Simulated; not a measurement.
Input and command of a plane-wave DFT calculation:

```yaml
crystal:
  lattice:
    - [0.0, 3.367729214, 2.6268287869]
    - [3.367729214, 0.0, 2.6268287869]
    - [3.367729214, 3.367729214, 0.0]
  atoms:
    - { symbol: Ba, position: [0.0, 0.0, 0.0] }
    - { symbol: F, position: [0.25, 0.25, 0.25] }
    - { symbol: F, position: [0.75, 0.75, 0.75] }
basis:
  ecutwfc: 500
kpoints:
  mp_grid: { grid: [8, 8, 8] }
hamiltonian:
  xc: r2scan
scf:
  occupations: { method: gaussian, width: 0.05 }
output:
  forces: true
  stress: true
  eigenvalues: true
```

```bash
dft run input.yaml --threads 1 --pin off --max-ram 2560MiB --backend cpu --events-out ev --progress --plain --runs-dir out
```

Processor: Arm Neoverse V1, 1 thread, on a host shared with other jobs.

**Question.** Estimate time, memory and problem size.

**Answer.** About 11 s on 1 thread of Arm Neoverse V1, with other jobs on the host, peak memory 0.51 GiB. It solves 16 bands at 59 k points (the mesh reduced by symmetry) with about 1521 plane waves, in 6 SCF iterations.
